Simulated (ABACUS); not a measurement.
Runs of ABACUS 3.10.1 on ScAl. The structure is cubic, space group Pm-3m (No. 221). Conventional cell: a = 3.370 Å, b = 3.370 Å, c = 3.370 Å, α = 90.00°, β = 90.00°, γ = 90.00°. Around Sc (site symmetry m-3m) lie 8 Al at 2.92 Å. Al (site symmetry m-3m) is surrounded by 8 Sc at 2.92 Å. The cell comes from a database or a generator and needn't be the stable form of this composition.

```tsv
task	potentials or basis	cell	gap on the mesh (eV)	pressure (GPa)	V0 of scaled cells (Å³/atom)	B0 (GPa)
equation of state	PseudoDojo NC SR 0.4.1 PBE standard, TZDP LCAO (the cutoffs set its grid)	as given	-	-	19.34	77
single point	PseudoDojo NC SR 0.4.1 PBE standard, DZP LCAO (the cutoffs set its grid)	as given	none	(a)	-	-
single point	PseudoDojo NC SR 0.4.1 PBE standard, TZDP LCAO (the cutoffs set its grid)	as given	none	(b)	-	-
single point	PseudoDojo NC SR 0.4.1 PBE standard, DZP LCAO (the cutoffs set its grid)	atoms moved at random, drawn with an rms of 0.05 Å	none	1.3	-	-
equation of state	PseudoDojo NC SR 0.4.1 PBE standard, DZP LCAO (the cutoffs set its grid)	as given	-	-	19.44	75
```

Alike in all rows: level PBE; no spin polarisation; k mesh 8 × 8 × 8; cutoff (eV) 1361; smearing fermi-dirac 0.05 eV.

**Question.** Estimate the missing entries.

**Answer.** (a) 1.2; (b) 0.8.

Caveats: the atomic orbitals were generated for these runs and aren't a published set; the basis of atomic orbitals isn't converged, which shifts pressures, moduli and gaps.

A gap of «none» marks a metal or a gap under the smearing width.

Wall-clock times with 2 atoms in the input: PBE single point (3 runs), 6.6 to 12 s each; PBE equation of state (2 runs), 39 to 76 s each. They ran on 4 MPI ranks of Intel Xeon at 2.8 GHz (Skylake/Cascade Lake). Launch command: `OMP_NUM_THREADS=1 mpirun -np 4 abacus > log`. The times give a sense of scale, and aren't a controlled comparison. The hosts were shared with other jobs.
